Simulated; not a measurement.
**ScCl₃, vacancy hop by nudged elastic band**

Input:

```yaml
crystal:
  lattice:
    - [6.46936167, 0.0, 0.0]
    - [-6.46936167, 11.20526311, -3.42e-06]
    - [0.0, -3.73508587, 6.01541514]
  atoms:
    - { symbol: Sc, position: [0.33615542, 0.3371823, 1.00022033] }
    - { symbol: Sc, position: [0.66643988, 0.16742149, -0.00224751] }
    - { symbol: Cl, position: [0.73688447, 0.079436, 0.23801287] }
    - { symbol: Cl, position: [0.07961754, 0.40651244, 0.23089705] }
    - { symbol: Cl, position: [0.42939172, 0.25248164, 0.23997475] }
    - { symbol: Cl, position: [0.26568227, 0.4200693, 0.76135122] }
    - { symbol: Cl, position: [0.91794169, 0.09415247, 0.76505565] }
    - { symbol: Cl, position: [0.58093715, 0.2489435, 0.76526021] }
    - { symbol: Sc, position: [0.33191011, 0.83116546, 0.99305529] }
    - { symbol: Sc, position: [0.6663794, 0.66671616, 1.71e-05] }
    - { symbol: Cl, position: [0.72938427, 0.57615405, 0.23170668] }
    - { symbol: Cl, position: [0.07975227, 0.90751465, 0.23707276] }
    - { symbol: Cl, position: [0.25951959, 0.92043507, 0.76300733] }
    - { symbol: Cl, position: [0.91219397, 0.59078724, 0.760645] }
    - { symbol: Cl, position: [0.57290397, 0.74337221, 0.76125237] }
kpoints:
  mp_grid: { grid: [3, 2, 2] }
magnetization:
  spin_polarized: false
scf:
  occupations: { method: cold, width: 0.15 }
hamiltonian:
  pseudopotentials: { kind: paw }
  xc: pbe
basis:
  ecutwfc: 420
neb:
  images: 5
  relax_end_points: true
  climbing: true
  f_tol: 0.05
  max_iterations: 40
  order_check: false
  final_atoms:
    - { symbol: Sc, position: [0.33615542, 0.3371823, 1.00022033] }
    - { symbol: Sc, position: [0.66643988, 0.16742149, -0.00224751] }
    - { symbol: Cl, position: [0.73688447, 0.079436, 0.23801287] }
    - { symbol: Cl, position: [0.07961754, 0.40651244, 0.23089705] }
    - { symbol: Cl, position: [0.42939172, 0.25248164, 0.23997475] }
    - { symbol: Cl, position: [0.26568227, 0.4200693, 0.76135122] }
    - { symbol: Cl, position: [0.91794169, 0.09415247, 0.76505565] }
    - { symbol: Cl, position: [0.58093715, 0.2489435, 0.76526021] }
    - { symbol: Sc, position: [0.33191011, 0.83116546, 0.99305529] }
    - { symbol: Sc, position: [0.6663794, 0.66671616, 1.71e-05] }
    - { symbol: Cl, position: [0.72938427, 0.57615405, 0.23170668] }
    - { symbol: Cl, position: [0.07975227, 0.90751465, 0.23707276] }
    - { symbol: Cl, position: [0.42830116, 0.75229547, 0.23812449] }
    - { symbol: Cl, position: [0.91219397, 0.59078724, 0.760645] }
    - { symbol: Cl, position: [0.57290397, 0.74337221, 0.76125237] }
```

Launch command:

```bash
dft run input.yaml --threads 4 --pin off --max-ram 8192MiB --backend cpu --events-out ev --progress --plain --runs-dir out
```

Origin of the cell: a database entry, scaled a little.

The cell is 1×2×1 cells of ScCl3 with one Cl taken out; atom 13 (Cl) hops into the empty site, 3.84 Å away before the end points are relaxed. All atoms were shaken by about 0.02 Å first.

Output (shortened):

```
Warning: neb: disabling space-group detection — the band's intermediate images generally break the endpoint symmetry, so no spatial operation reduces the k-mesh or symmetrises the density, ex […]
Pseudopotentials: kind: paw
Pseudopotential: Sc, paw, valence charge 11, recommended cutoff 420 eV (normal), Sc.paw
Pseudopotential: Cl, paw, valence charge 7, recommended cutoff 420 eV (normal), Cl.paw
Functional definition: PBE
  exchange = pbe_x(kappa = kappa, mu = beta*pi^2/3)
  correlation = pbe_c(beta = beta)
parallel-image band execution: 4 concurrent image workers
NEB image 0
Crystal: 15 atoms, lattice volume = 436.063 Å³
Basis set: ecut = 420 eV, 8491 PW (Γ), exchange–correlation on 90×180×96 points (8 copies of the dense FFT grid, shifted against one another)
Bands: 76, of which v1, the nominal top of the filled ones, is band 61 counted from 1 (60 counted from 0)
[… 6 lines left out …]
Initial density: superposition of atomic densities (neutral atoms: chi_scale 0, normalization atom), corrected by the library's trained network
Functional: x = pbe(κ = 0.804, μ = 0.219515), c = pbe(β = 0.066725)
SCF iter   1: F=—  HF=-20447.701288 eV  Δρ=6.87e-3  dr2=5.98e-1
SCF iter   2: F=—  HF=-20447.613002 eV  S|Δr|=    0.00e0  Δρ=5.64e-3  dr2=5.32e-1  defer=24
SCF iter   3: F=—  HF=-20447.586745 eV  S|Δr|=    0.00e0  Δρ=3.62e-3  dr2=1.62e-1  defer=24
[… 10 lines left out …]
SCF iter  14: F=—  HF=-20447.567529 eV  S|Δr|=    0.00e0  Δρ=8.29e-6  dr2=4.60e-7  defer=24
SCF iter  15: F=—  HF=-20447.567529 eV  S|Δr|=    0.00e0  Δρ=4.36e-6  dr2=1.35e-7  defer=24
SCF iter  16: F=-20447.567529 eV  HF=-20447.567529 eV  S|Δr|=    0.00e0  Δρ=1.16e-6  dr2=8.70e-9
NEB iter   1: max|band force component| = 1.154e0 eV/Å  barrier→ = 2.3642 eV  barrier← = 2.4216 eV  Δτ_max = 0.2000 Å  (102 SCF iters)
NEB iter   2: max|band force component| = 8.617e-1 eV/Å  barrier→ = 2.1055 eV  barrier← = 2.1628 eV  Δτ_max = 0.2000 Å  (64 SCF iters)
NEB iter   3: max|band force component| = 1.078e0 eV/Å  barrier→ = 1.8846 eV  barrier← = 1.9420 eV  Δτ_max = 0.1005 Å  (62 SCF iters)
NEB iter   4: max|band force component| = 5.528e-1 eV/Å  barrier→ = 1.7056 eV  barrier← = 1.7630 eV  Δτ_max = 0.1996 Å  (56 SCF iters)
NEB iter   5: max|band force component| = 6.892e-1 eV/Å  barrier→ = 1.3815 eV  barrier← = 1.4388 eV  Δτ_max = 0.1006 Å  (57 SCF iters)
NEB iter   6: max|band force component| = 5.390e-1 eV/Å  barrier→ = 1.2385 eV  barrier← = 1.2958 eV  Δτ_max = 0.1981 Å  (54 SCF iters)
NEB iter   7: max|band force component| = 4.641e-1 eV/Å  barrier→ = 1.0444 eV  barrier← = 1.1017 eV  CI = image 2  Δτ_max = 0.1935 Å  (55 SCF iters)
NEB iter   8: max|band force component| = 4.488e-1 eV/Å  barrier→ = 1.0884 eV  barrier← = 1.1457 eV  CI = image 2  Δτ_max = 0.1919 Å  (57 SCF iters)
NEB iter   9: max|band force component| = 3.144e-1 eV/Å  barrier→ = 1.1276 eV  barrier← = 1.1849 eV  CI = image 2  Δτ_max = 0.1762 Å  (56 SCF iters)
NEB iter  10: max|band force component| = 1.328e-1 eV/Å  barrier→ = 1.1386 eV  barrier← = 1.1959 eV  CI = image 2  Δτ_max = 0.1493 Å  (57 SCF iters)
NEB iter  11: max|band force component| = 1.117e-1 eV/Å  barrier→ = 1.1280 eV  barrier← = 1.1854 eV  CI = image 2  Δτ_max = 0.1379 Å  (53 SCF iters)
NEB iter  12: max|band force component| = 1.210e-1 eV/Å  barrier→ = 1.1254 eV  barrier← = 1.1827 eV  CI = image 2  Δτ_max = 0.0678 Å  (56 SCF iters)
NEB iter  13: max|band force component| = 1.156e-1 eV/Å  barrier→ = 1.1202 eV  barrier← = 1.1776 eV  CI = image 2  Δτ_max = 0.0476 Å  (52 SCF iters)
NEB iter  14: max|band force component| = 9.548e-2 eV/Å  barrier→ = 1.1188 eV  barrier← = 1.1761 eV  CI = image 2  Δτ_max = 0.0691 Å  (45 SCF iters)
NEB iter  15: max|band force component| = 6.912e-2 eV/Å  barrier→ = 1.1174 eV  barrier← = 1.1747 eV  CI = image 2  Δτ_max = 0.0273 Å  (50 SCF iters)
NEB iter  16: max|band force component| = 6.375e-2 eV/Å  barrier→ = 1.1165 eV  barrier← = 1.1739 eV  CI = image 2  Δτ_max = 0.0355 Å  (40 SCF iters)
NEB iter  17: max|band force component| = 3.579e-2 eV/Å  barrier→ = 1.1157 eV  barrier← = 1.1731 eV  CI = image 2  Δτ_max = 0.0000 Å  (41 SCF iters)
--- NEB band (7 images, 17 band iterations, 957 SCF iterations, 150 more in tests of the images' electronic states and relaxations of end points) ---
  forward barrier  = 1.115737 eV
  backward barrier = 1.173072 eV
  lagrangian_above_aufbau_ev (what the smearing adds, to first order; not taken off the barriers): saddle image -0.020405 eV, end points -0.037575 and -0.020231 eV
  climbing image's point = of an order that was not read
  energies are F+E_penalty+E_count in eV, relative to image 0
  image     s (Å)  Δ vs image 0  max|band force component| (eV/Å)
      0    0.0000      0.000000                                 —
      1    1.0725      0.317775                          1.510e-2
  *   2    2.1449      1.115737                          2.176e-2
      3    3.3083      0.905408                          3.579e-2
      4    4.4717      0.880470                          1.142e-2
      5    5.6351      0.328009                          8.235e-3
      6    6.7986     -0.057335                                 —
```

The converged band:

```csv
image,path over all atoms (Å),ΔF (eV),Cl x,y,z (Å)
0,0.00,0.000,-4.23,7.60,4.45
1,1.07,0.318,-3.80,7.51,4.19
2,2.14,1.116,-3.63,7.85,3.74
3,3.31,0.905,-3.40,7.94,3.31
4,4.47,0.880,-2.93,7.67,2.68
5,5.64,0.328,-2.28,7.51,2.03
6,6.80,-0.057,-1.93,7.45,1.61
```

Relaxed start, forces in eV/Å:

```xyz
15
Lattice="6.469 0.000 0.000 -6.469 11.205 0.000 0.000 -3.735 6.015" Properties=species:S:1:pos:R:3:forces:R:3 pbc="T T T" image=0
Sc   -0.099   -0.023    6.012    0.001   -0.001   -0.003
Sc    3.162    1.956   -0.004   -0.002    0.001   -0.002
Cl    4.042    0.065    1.379    0.000    0.004    0.000
Cl   -2.160    3.647    1.416   -0.001    0.000   -0.002
Cl    1.064    1.986    1.370    0.000   -0.001    0.000
Cl   -0.918    1.893    4.606    0.000   -0.002   -0.003
Cl    5.196   -1.668    4.541    0.000    0.001    0.000
Cl    1.987   -0.057    4.631    0.000   -0.001   -0.001
Sc   -3.379    5.854    5.841   -0.001   -0.005    0.004
Sc    0.441    7.292   -0.178    0.004    0.006    0.004
Cl    0.742    5.566    1.533    0.001   -0.002    0.000
Cl   -5.068    8.942    1.461   -0.002    0.000    0.000
Cl   -4.234    7.597    4.455    0.000    0.003    0.003
Cl    2.394    3.839    4.472    0.000   -0.002    0.000
Cl   -1.082    5.336    5.055    0.000    0.000   -0.001
```

Highest image (2), forces in eV/Å:

```xyz
15
Lattice="6.469 0.000 0.000 -6.469 11.205 0.000 0.000 -3.735 6.015" Properties=species:S:1:pos:R:3:forces:R:3 pbc="T T T" image=2
Sc    0.048    0.010    5.942   -0.012    0.010    0.011
Sc    3.289    1.874   -0.448   -0.001    0.004   -0.002
Cl    4.039    0.049    1.202    0.002    0.001    0.005
Cl   -2.045    3.447    1.215    0.006    0.008    0.000
Cl    1.250    1.926    1.080    0.001    0.005   -0.004
Cl   -0.832    1.919    4.547   -0.004    0.000   -0.008
Cl    5.473   -1.554    4.356   -0.002   -0.003   -0.007
Cl    2.142    0.093    4.538    0.006   -0.009    0.004
Sc   -3.132    5.259    6.646    0.001   -0.003   -0.025
Sc    0.109    7.420   -0.032   -0.002    0.003    0.002
Cl    0.610    5.604    1.568    0.000   -0.001    0.009
Cl   -5.490    9.317    1.340   -0.003   -0.002   -0.002
Cl   -3.629    7.848    3.737   -0.005   -0.006    0.007
Cl    2.325    3.723    4.953    0.017   -0.009    0.008
Cl   -1.342    5.314    4.894   -0.004    0.003    0.001
```

Relaxed end, forces in eV/Å:

```xyz
15
Lattice="6.469 0.000 0.000 -6.469 11.205 0.000 0.000 -3.735 6.015" Properties=species:S:1:pos:R:3:forces:R:3 pbc="T T T" image=6
Sc    0.018    0.017    5.944    0.007    0.002   -0.001
Sc    3.280    2.256    0.148   -0.007    0.002    0.001
Cl    3.862    0.018    1.050    0.001   -0.002    0.000
Cl   -1.961    3.741    1.550    0.000    0.000    0.000
Cl    1.126    2.012    1.354    0.001    0.001   -0.002
Cl   -0.929    1.889    4.590    0.001    0.000   -0.002
Cl    5.208   -1.672    4.599   -0.001   -0.001    0.001
Cl    2.029   -0.275    4.445   -0.003   -0.001    0.000
Sc   -3.149    5.219    6.229   -0.004    0.000   -0.001
Sc    0.048    7.447   -0.020    0.003   -0.002   -0.002
Cl    1.090    5.574    1.261    0.002    0.000    0.004
Cl   -5.281    9.099    1.482    0.003    0.000   -0.001
Cl   -1.929    7.451    1.615    0.001   -0.002    0.000
Cl    2.053    4.072    4.489   -0.002    0.001    0.001
Cl   -1.199    5.452    4.698   -0.001    0.001    0.002
```

Barrier of this path: 1.12 eV forwards, 1.17 eV backwards, after 17 band iterations.

Caveats: no moments, though an odd count or open d shells may carry them; the k mesh is coarse if the cell is a metal; a small cell with a neutral vacancy and no spin, whose shape can make like sites unlike; the cell is held at a rescaled volume, and strain moves barriers; the hop was drawn among near neighbours and need not be the easiest path; few images and a loose tolerance, and neither the top nor the ends were tested for their order; another atom moves far along the path.

Time: 4.2 min on 4 threads of AMD EPYC 9R45 96-Core Processor (Zen 5) (shared host), peak memory 2.4 GiB, from the program's own first density.
